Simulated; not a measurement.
Rb₂SbCl₆: settings compared

The input file (plane waves):

```yaml
crystal:
  lattice:
    - [0.0, 5.127608, 5.127608]
    - [5.127608, 0.0, 5.127608]
    - [5.127608, 5.127608, 0.0]
  atoms:
    - { symbol: Sb, position: [0.0, 0.0, 0.0] }
    - { symbol: Cl, position: [0.7603, 0.2397, 0.2397] }
    - { symbol: Cl, position: [0.2397, 0.7603, 0.2397] }
    - { symbol: Cl, position: [0.2397, 0.7603, 0.7603] }
    - { symbol: Cl, position: [0.7603, 0.2397, 0.7603] }
    - { symbol: Cl, position: [0.2397, 0.2397, 0.7603] }
    - { symbol: Cl, position: [0.7603, 0.7603, 0.2397] }
    - { symbol: Rb, position: [0.25, 0.25, 0.25] }
    - { symbol: Rb, position: [0.75, 0.75, 0.75] }
  symmetry: { tolerance: 0.0003 }
kpoints:
  mp_grid: { grid: [3, 3, 3], shift: [0, 0, 0] }
magnetization:
  spin_polarized: false
scf:
  occupations: { method: fermi_dirac, width: 0.1452 }
hamiltonian:
  pseudopotentials: { kind: paw }
  xc: r2scan
basis:
  ecutwfc: 500
output:
  forces: true
  stress: true
  eigenvalues: true
```

The command:

```bash
dft run input.yaml --threads 1 --pin off --max-ram 2560MiB --backend cpu --events-out ev --progress --plain --runs-dir out
```

Origin of the cell: a database entry, scaled a little.

Output of this run (shortened):

```
SCF iter   1: F=—  HF=-19570.317323 eV  Δρ=4.63e-3  dr2=4.38e-2  dr2_τ=3.21e-2
SCF iter   2: F=—  HF=-19570.380844 eV  Δρ=2.09e-3  dr2=1.76e-2  dr2_τ=1.14e-3  defer=16
SCF iter   3: F=—  HF=-19570.375777 eV  Δρ=9.53e-4  dr2=4.78e-3  dr2_τ=3.55e-5  defer=16
SCF iter   4: F=—  HF=-19570.374856 eV  Δρ=5.89e-4  dr2=9.03e-4  dr2_τ=2.76e-5  defer=16
SCF iter   5: F=—  HF=-19570.374657 eV  Δρ=2.47e-4  dr2=2.96e-4  dr2_τ=8.50e-6  defer=16
SCF iter   6: F=—  HF=-19570.374593 eV  Δρ=2.38e-5  dr2=1.33e-6  dr2_τ=1.72e-7  defer=16
SCF iter   7: F=—  HF=-19570.374536 eV  Δρ=6.31e-6  dr2=1.13e-7  dr2_τ=4.95e-9  defer=16
SCF iter   8: F=-19570.374536 eV  HF=-19570.374536 eV  Δρ=1.20e-6  dr2=3.45e-9  dr2_τ=2.46e-10
SCF 1 converged in 8 iterations: F = -19570.374536 eV  dr2 = 3.45e-9
SCF converged after 8 iterations
Free energy (F): -19570.374536 eV
Harris-Foulkes:  -19570.374536 eV  (|F-HF|=2.63e-9)
Internal energy: -19570.211907 eV  (E = F + TS)
E sigma→0 (E₀):  -19570.293222 eV
Entropy (-TS):   -0.162629 eV (-18.070 meV/atom)
Fermi energy:    4.022740 eV
--- Per-component energies (eV) ---
  E_band       = -597.585542
  E_kinetic    = 1559.594793
  E_local      = -5131.979887  (includes V_loc(G=0)·N_el)
  E_nonlocal   = 878.952502
  E_hartree    = 1899.435822
  E_xc         = -1002.714285
  E_vxc        = -1215.146405  (∫ρ·V_xc dr)
  E_paw        = -13871.248736  (= ΣΔE_a)
  E_vpaw       = -554.343683  (= ΣTr[D̂ρ^β])
  E_aug_tail   = 0.000219  (compensation charges beyond the density's cutoff)
  E_vtau       = 66.467452  (kinetic-family band-sum trace: ∫τ·v_τ [+ j·A + Jᵃ·Aᵃ] dr)
  E_ewald      = -3901.646079
  E_core_change = -0.606259  (= ΣΔE_core)
  E_smearing   = -0.162629  (= −TS)
  Σ components = -19570.374536   (vs F -19570.374536, Δ=0.00e0)
--- Forces (eV/Å), atoms counted from 1 ---
  atom   1  Sb     0.000000    -0.000000     0.000000
[… 3 lines left out …]
  atom   5  Cl     0.000000    -0.724451     0.000000
  atom   6  Cl     0.000000     0.000000     0.724451
  atom   7  Cl    -0.000000    -0.000000    -0.724451
  atom   8  Rb    -0.000000    -0.000000     0.000000
  atom   9  Rb    -0.000000     0.000000     0.000000
  max |Σ_I F_I| component: 2.24e-16 eV/Å
--- Stress (GPa, compression-positive) ---
        1.717407       0.000000      -0.000000
       -0.000000       1.717407      -0.000000
       -0.000000      -0.000000       1.717407
  P = ⅓ Tr σ = 1.7174 GPa (17.174 kbar)
```

The same input was run again with these changes:

1. `scf.mixing.algorithm` default → msr1; `scf.mixing.beta` default → 0.9; `scf.lower_state_search` default → standard; `basis.ecutwfc` 500 → "36.7 Ry"
2. `accuracy` default → medium; `basis.ecutwfc` 500 → "700 eV"; `scf.n_extra_bands` default → 4
3. `crystal.symmetry` { tolerance: 0.0003 } → { detect: false }; `kpoints.mp_grid.shift` [0, 0, 0] → [0.5, 0.5, 0.5]
4. `magnetization` { spin_polarized: false } → default; `crystal.atoms[0].spin` default → 2.0; `scf.max_iter` default → 100; typed moments: Sb1 2

| run | end | SCF iterations | P (GPa) | max force component (eV/Å) | moment (μB) | ΔE(σ→0) (meV/atom) |
| --- | --- | --- | --- | --- | --- | --- |
| base | converged | 8 | 1.72 | 0.724 | – | 0 |
| 1 | converged | 8 | 1.72 | 0.724 | – | 0.00 |
| 2 | converged | 8 | 1.72 | 0.724 | – | -0.87 |
| 3 | converged | 8 | 1.71 | 0.725 | – | -0.32 |
| 4 | input refused | 0 | – | – | – | – |

Energies are compared only where functional, datasets, charge and starting cell are the same.

Caveats of the base run: no moments, though an odd count or open d shells may carry them; no spin-orbit coupling, though heavy elements are present; the k mesh is coarse if the cell is a metal.

Run 1: the cutoff lies below the datasets' advice.

The base run took 9.3 s on 1 thread of Intel(R) Xeon(R) Platinum 8375C CPU @ 2.90GHz (Ice Lake), with other jobs on the host, peak memory 1.2 GiB, from the program's own first density.
